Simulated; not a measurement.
The system is ZrIr3.

```
Ir Zr
1.0
     3.94000    0.00000    0.00000
     0.00000    3.94000    0.00000
     0.00000    0.00000    3.94000
Ir Zr
3 1
Direct
  0.50000 0.50000 0.00000
  0.50000 0.00000 0.50000
  0.00000 0.50000 0.50000
  0.00000 0.00000 0.00000
```

| Quantity | Value |
| --- | --- |
| Program | unnamed code |
| Task | single point |
| Functional | PBE |
| Potentials or basis | built-in PAW |
| Cutoff | 420 eV (not typed: the program's choice for these potentials) |
| k mesh | 7 × 7 × 7 |
| Occupations | fermi-dirac, width 0.05 eV |
| Spin | no spin polarisation |

On this cell: pressure 8.2 GPa; largest force zero by symmetry; band gap on the k mesh none (metal or under the smearing width).

The same run follows on a disturbed copy (atoms moved at random, drawn with an rms of 0.05 Å):

```
CELL_PARAMETERS angstrom
3.94000 0.00000 0.00000
0.00000 3.94000 0.00000
0.00000 0.00000 3.94000
ATOMIC_POSITIONS crystal
Ir 0.52388 0.49841 0.99907
Ir 0.51503 0.00292 0.50605
Ir 0.99502 0.48632 0.51365
Zr 0.01009 0.00785 0.00089
```

Task: What changes?

Result: The energy (extrapolated to zero smearing) moves by +29.4 meV/atom; pressure 9.7 GPa; largest force 1.553 eV/Å; band gap on the k mesh none (metal or under the smearing width).

Forces in eV/Å, atoms in the order of the input:
```
Ir  -0.972  0.227  0.459
Ir  -0.470 -0.414 -0.203
Ir   1.051  0.926 -0.671
Zr   0.392 -0.738  0.415
```

Stress tensor (GPa, compression positive):
```
 9.36  0.70 -1.12
 0.70  9.81 -0.40
-1.12 -0.40  9.85
```

Of two timed runs behind this (PBE single point; inputs of 4 atoms), the shorter took 1.6 s of wall time and the longer 13 s, on 2 threads of Intel Xeon at 2.7 GHz. Launch command: `dft run input.yaml --threads 2 --pin off --max-ram 5120MiB --backend cpu --events-out ev --progress --plain --runs-dir out`. The hosts were shared, so the times are rough. The program was a development build.
